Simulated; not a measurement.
# MoSe2: relaxation of cell and atoms with revPBE+D4

Aim: the relaxation of cell and atoms of MoSe2 with revPBE+D4.

Everything below comes from runs of the program. Logs are shortened: lines on timing, memory, paths and dates and some standing lists are left out, and cuts for length are marked.

## 1. The slab as given

The cell holds a slab with vacuum, 12 atoms: a = 3.321 Å, b = 3.321 Å, c = 36.044 Å, α = 90.00°, β = 90.00°, γ = 120.00°.

## 2. Relaxation of cell and atoms, revPBE+D4

Contents of input.yaml:

```yaml
crystal:
  lattice:
    - [3.3211509288, 0.0, 0.0]
    - [-1.6605754644, 2.8762010742, 0.0]
    - [0.0, 0.0, 36.0444960177]
  atoms:
    - { symbol: Mo, position: [0.3333333333, 0.6666666667, 0.09443561] }
    - { symbol: Mo, position: [0.3333333333, 0.6666666667, 0.71745769] }
    - { symbol: Mo, position: [0.6666666667, 0.3333333333, 0.28254231] }
    - { symbol: Mo, position: [0.6666666667, 0.3333333333, 0.90556439] }
    - { symbol: Se, position: [0.6666666667, 0.3333333333, 0.04853547] }
    - { symbol: Se, position: [0.6666666667, 0.3333333333, 0.67161691] }
    - { symbol: Se, position: [0.3333333333, 0.6666666667, 0.2366364] }
    - { symbol: Se, position: [0.3333333333, 0.6666666667, 0.85966561] }
    - { symbol: Se, position: [0.6666666667, 0.3333333333, 0.14033439] }
    - { symbol: Se, position: [0.6666666667, 0.3333333333, 0.7633636] }
    - { symbol: Se, position: [0.3333333333, 0.6666666667, 0.32838309] }
    - { symbol: Se, position: [0.3333333333, 0.6666666667, 0.95146453] }
hamiltonian:
  xc: revpbe
  pseudopotentials: { kind: paw }
  dispersion: d4
kpoints:
  mp_grid: { grid: [9, 9, 1] }
scf:
  occupations: { method: fermi_dirac, width: 0.05 }
output:
  forces: true
  stress: true
  eigenvalues: true
  write_density: true
  write_potential: true
  elf: true
  volumetric_format: npy
relax:
  f_tol: 0.01
  max_steps: 40
  cell: { stress_tol: 0.05 }
```

Potentials or basis: built-in PAW.

Command:

```bash
> dft run input.yaml --threads 4 --pin off --max-ram 11264MiB --backend cpu --events-out ev --progress --plain --runs-dir out
```

Output:

```text
Warning: RAYON_NUM_THREADS=4 ignored (pool sized by the plan → 4); use --threads N
Engine: dft, aarch64-unknown-linux-gnu
Pseudopotentials: kind: paw
Pseudopotential: Mo, paw, valence charge 14, recommended cutoff 420 eV (normal), Mo.paw
Pseudopotential: Se, paw, valence charge 16, recommended cutoff 420 eV (normal), Se.paw
Functional definition: revPBE
  parameter kappa = 1.245
  parameter beta = 0.06672455060314922
  exchange = pbe_x(kappa = kappa, mu = beta*pi^2/3)
  correlation = pbe_c(beta = beta)
[... 154 lines left out ...]
  k-point 1: bands = ["-52.6657", "-52.6657", "-52.6635", "-52.6635", "-39.2865", "-39.2865", "-39.2860", "-39.2860", "-39.2860", "-39.2859", "-39.2855", "-39.2854", "-39.2765", "-39.2765", "-39.2760", "-39.2760", "-39.2519", "-39.2519", "-39.2517", "-39.2517", "-39.2517", "-39.2517", "-39.2512", "-39.2511", "-39.2511", "-39.2509", "-39.2507", "-39.2505", "-39.2419", "-39.2419", "-39.2418", "-39.2418", "-39.2380", "-39.2378", "-39.2360", "-39.2357", "-39.2276", "-39.2276", "-39.2086", "-39.2086", "-39.2085", "-39.2085", "-39.1911", "-39.1911", "-26.8329", "-26.8328", "-26.8311", "-26.8310", "-26.6672", "-26.6672", "-26.6626", "-26.6626", "-26.6412", "-26.6412", "-26.6366", "-26.6366", "-6.2654", "-6.1644", "-6.0224", "-5.8976", "-5.3764", "-5.1851", "-5.0074", "-4.8899", "2.1534", "2.4637", "2.9012", "3.3228", "4.9458", "5.4840", "5.5712", "5.5960", "5.6178", "5.6255", "6.0198", "6.1850", "6.2027", "6.2243", "6.2285", "6.3060", "6.7203", "6.7533", "6.7851", "6.7985", "7.0230", "7.0498", "7.1481", "7.4430", "7.5175", "8.1084", "8.1870", "8.2204", "10.6405", "10.6552", "10.6739", "10.6845", "10.6865", "10.8060", "10.8353", "10.8564", "10.8618", "10.9403", "11.0461", "11.1600", "11.2500", "11.3268", "11.3735", "11.3938", "12.9223", "13.3428", "14.7632"]
  k-point 2: bands = ["-52.6580", "-52.6580", "-52.6558", "-52.6558", "-39.2864", "-39.2864", "-39.2860", "-39.2859", "-39.2846", "-39.2846", "-39.2841", "-39.2840", "-39.2765", "-39.2765", "-39.2746", "-39.2746", "-39.2521", "-39.2520", "-39.2520", "-39.2519", "-39.2518", "-39.2516", "-39.2516", "-39.2513", "-39.2511", "-39.2506", "-39.2497", "-39.2497", "-39.2424", "-39.2424", "-39.2420", "-39.2420", "-39.2373", "-39.2372", "-39.2352", "-39.2350", "-39.2269", "-39.2269", "-39.2090", "-39.2090", "-39.2086", "-39.2086", "-39.1904", "-39.1904", "-26.8142", "-26.8141", "-26.8124", "-26.8124", "-26.7518", "-26.7518", "-26.7470", "-26.7470", "-26.6605", "-26.6605", "-26.6559", "-26.6559", "-5.7754", "-5.6835", "-5.5514", "-5.4279", "-5.0677", "-4.8984", "-4.7493", "-4.6538", "2.6568", "2.9241", "3.3145", "3.7277", "4.4402", "4.5412", "4.5813", "4.7074", "4.7306", "4.9464", "5.1751", "5.2546", "6.1392", "6.1763", "6.2186", "6.2417", "6.6045", "6.6168", "6.6549", "6.6878", "6.7003", "6.7096", "6.9232", "7.1982", "7.3284", "7.4492", "7.4591", "7.4654", "9.8136", "9.9618", "10.1674", "10.3660", "10.3841", "10.4620", "10.5119", "10.5840", "10.6812", "10.8028", "11.0187", "11.1935", "11.5876", "11.7106", "11.8309", "11.9092", "13.5928", "13.9887", "15.4270"]
  k-point 11: bands = ["-52.6394", "-52.6394", "-52.6373", "-52.6373", "-39.2843", "-39.2843", "-39.2835", "-39.2835", "-39.2831", "-39.2830", "-39.2830", "-39.2830", "-39.2740", "-39.2740", "-39.2736", "-39.2736", "-39.2536", "-39.2533", "-39.2527", "-39.2527", "-39.2522", "-39.2516", "-39.2513", "-39.2513", "-39.2491", "-39.2491", "-39.2488", "-39.2488", "-39.2432", "-39.2432", "-39.2426", "-39.2426", "-39.2357", "-39.2357", "-39.2334", "-39.2334", "-39.2253", "-39.2253", "-39.2099", "-39.2099", "-39.2092", "-39.2092", "-39.1888", "-39.1888", "-26.8470", "-26.8470", "-26.8420", "-26.8420", "-26.8121", "-26.8121", "-26.8074", "-26.8074", "-26.7690", "-26.7690", "-26.7674", "-26.7674", "-4.0944", "-4.0944", "-4.0696", "-4.0696", "-4.0443", "-4.0443", "-3.9929", "-3.9929", "2.8249", "2.9034", "3.0029", "3.0758", "3.3434", "3.3434", "3.4309", "3.4309", "3.8592", "3.9955", "4.1277", "4.2126", "4.3395", "4.3395", "4.6237", "4.6237", "4.9568", "4.9568", "5.2894", "5.2894", "5.9295", "5.9295", "6.0939", "6.0939", "8.0054", "8.0728", "8.1609", "8.2316", "9.7304", "9.7304", "9.7419", "9.7419", "10.1012", "10.4190", "10.8167", "11.1557", "11.2142", "11.2142", "11.2681", "11.2681", "12.5305", "12.5305", "12.6237", "12.6237", "14.1255", "14.5931", "15.1808"]
--- Relaxed structure (5 steps of the walk, 5 accepted, 1 SCFs on fresh bases) ---
  F+E_penalty+E_count = -63648.10207238 eV   max|allowed force component| = 1.988e-3 eV/Å   (the final SCF, on the basis selected at the relaxed cell)
  cell:  # Å, volume = 314.9317 Å³
    - [3.2685265173598266, -2.8594779958678017e-33, -3.0430984895033444e-17]
    - [-1.6342632586799133, 2.830626996976689, 1.5215492447516722e-17]
    - [-3.302678912726169e-16, 3.152917608357876e-32, 34.039386879575154]
  atoms:
    - { symbol: Mo, position: [0.3333333333333333, 0.6666666666666666, 0.09214908185976696] }
    - { symbol: Mo, position: [0.3333333333333333, 0.6666666666666666, 0.7235309906456266] }
    - { symbol: Mo, position: [0.6666666666666666, 0.3333333333333333, 0.27646900935437335] }
    - { symbol: Mo, position: [0.6666666666666666, 0.3333333333333333, 0.9078509181402328] }
    - { symbol: Se, position: [0.6666666666666666, 0.3333333333333333, 0.04290811438088542] }
    - { symbol: Se, position: [0.6666666666666666, 0.3333333333333333, 0.6742338339995035] }
    - { symbol: Se, position: [0.33333333333333326, 0.6666666666666666, 0.22720650355811342] }
    - { symbol: Se, position: [0.3333333333333333, 0.6666666666666666, 0.8586109065571083] }
    - { symbol: Se, position: [0.6666666666666666, 0.3333333333333333, 0.1413890934428916] }
    - { symbol: Se, position: [0.6666666666666666, 0.3333333333333333, 0.7727934964418866] }
    - { symbol: Se, position: [0.3333333333333333, 0.6666666666666666, 0.3257661660004963] }
    - { symbol: Se, position: [0.3333333333333333, 0.6666666666666666, 0.9570918856191143] }
```

rho_z.tsv:

```text
# z_ang	rho[e/angstrom^3]
# format = dft-planar-average/11
# lattice	3.268526517	-0.000000000	-0.000000000
# lattice	-1.634263259	2.830626997	0.000000000
# lattice	-0.000000000	0.000000000	34.039386880
# sites	12
# site	42	-0.000000000	1.887084665	3.136698248
# site	42	-0.000000000	1.887084665	24.628551310
# site	42	1.634263259	0.943542332	9.410835570
# site	42	1.634263259	0.943542332	30.902688632
# site	34	1.634263259	0.943542332	1.460565906
# site	34	1.634263259	0.943542332	22.950506323
# site	34	-0.000000000	1.887084665	7.733970076
# site	34	-0.000000000	1.887084665	29.226588827
# site	34	1.634263259	0.943542332	4.812798052
# site	34	1.634263259	0.943542332	26.305416803
# site	34	-0.000000000	1.887084665	11.088880557
# site	34	-0.000000000	1.887084665	32.578820974
0.000000	7.037960e-2
0.141831	7.674136e-2
0.283662	9.576027e-2
0.425492	1.298929e-1
0.567323	1.799144e-1
0.709154	2.513576e-1
[... 232 lines left out ...]
33.755725	9.576027e-2
33.897556	7.674136e-2
```

v_z.tsv:

```text
# z_ang	v_es[eV]	v_tot_of_output_density[eV]	v_es_of_output_density[eV]
# format = dft-planar-average/11
# xc	revpbe
# density_cutoff_ev	1680
# datasets	Mo=:simpson_from_first_knot:soft:shift=242755	Se=:simpson_from_first_knot:soft:shift=399694
# lattice	3.268526517	-0.000000000	-0.000000000
# lattice	-1.634263259	2.830626997	0.000000000
# lattice	-0.000000000	0.000000000	34.039386880
# sites	12
# site	42	-0.000000000	1.887084665	3.136698248
# site	42	-0.000000000	1.887084665	24.628551310
# site	42	1.634263259	0.943542332	9.410835570
# site	42	1.634263259	0.943542332	30.902688632
# site	34	1.634263259	0.943542332	1.460565906
# site	34	1.634263259	0.943542332	22.950506323
# site	34	-0.000000000	1.887084665	7.733970076
# site	34	-0.000000000	1.887084665	29.226588827
# site	34	1.634263259	0.943542332	4.812798052
# site	34	1.634263259	0.943542332	26.305416803
# site	34	-0.000000000	1.887084665	11.088880557
# site	34	-0.000000000	1.887084665	32.578820974
0.000000	1.193132e1	5.849583e0	1.193137e1
0.141831	1.180288e1	5.566477e0	1.180293e1
0.283662	1.138881e1	4.684004e0	1.138886e1
0.425492	1.058825e1	3.218721e0	1.058830e1
0.567323	9.123072e0	9.767856e-1	9.123124e0
0.709154	7.202290e0	-1.790075e0	7.202342e0
[... 232 lines left out ...]
33.755725	1.138881e1	4.684004e0	1.138886e1
33.897556	1.180288e1	5.566477e0	1.180293e1
```

Run time: 1.9 min. Hardware: 4 threads of Arm Neoverse N1, shared host; peak memory 1.2 GiB.

What came out:

```
Free energy                            : -63648.1021 eV
Relaxed volume                         : 26.24 Å³/atom
Relaxed cell                           : a = 3.269 Å, b = 3.269 Å, c = 34.039 Å, α = 90.00°, β = 90.00°, γ = 120.00°
Space group after relaxing (to 0.05 Å) : P-3m1 (No. 164)
Energy gained by relaxing              : 25.1 meV/atom
Ionic steps                            : 6
Band gap on the k mesh                 : 0.90 eV, indirect (least direct gap 1.50 eV)
```

Step by step:
| step | energy change (eV) | largest force (eV/Å) | volume (Å³) |
| --- | --- | --- | --- |
| 1 | 0.0000 | 0.2520 | 344.31 |
| 2 | -0.1544 | 0.3986 | 313.74 |
| 3 | -0.2879 | 0.2333 | 314.39 |
| 4 | -0.3038 | 0.0397 | 314.64 |
| 5 | -0.3042 | 0.0020 | 314.93 |
| 6 | -0.3010 | 0.0020 | 314.93 |

Final structure:
```yaml
crystal:
  lattice:
    - [3.26853, 0.00000, 0.00000]
    - [-1.63426, 2.83063, 0.00000]
    - [0.00000, 0.00000, 34.03939]
  atoms:
    - { symbol: Mo, position: [0.33333, 0.66667, 0.09215] }
    - { symbol: Mo, position: [0.33333, 0.66667, 0.72353] }
    - { symbol: Mo, position: [0.66667, 0.33333, 0.27647] }
    - { symbol: Mo, position: [0.66667, 0.33333, 0.90785] }
    - { symbol: Se, position: [0.66667, 0.33333, 0.04291] }
    - { symbol: Se, position: [0.66667, 0.33333, 0.67423] }
    - { symbol: Se, position: [0.33333, 0.66667, 0.22721] }
    - { symbol: Se, position: [0.33333, 0.66667, 0.85861] }
    - { symbol: Se, position: [0.66667, 0.33333, 0.14139] }
    - { symbol: Se, position: [0.66667, 0.33333, 0.77279] }
    - { symbol: Se, position: [0.33333, 0.66667, 0.32577] }
    - { symbol: Se, position: [0.33333, 0.66667, 0.95709] }
```

Caveat: odd divisions of the mesh miss points on the zone boundary, where band edges often lie, so the gap on the mesh can be too wide; the plane-wave basis is chosen anew once the cell has moved, so the energies of steps on either side of that aren't comparable; the PAW data sets come from PBE, with cores solved anew for the run's functional, which leaves a small shift of forces and pressure.
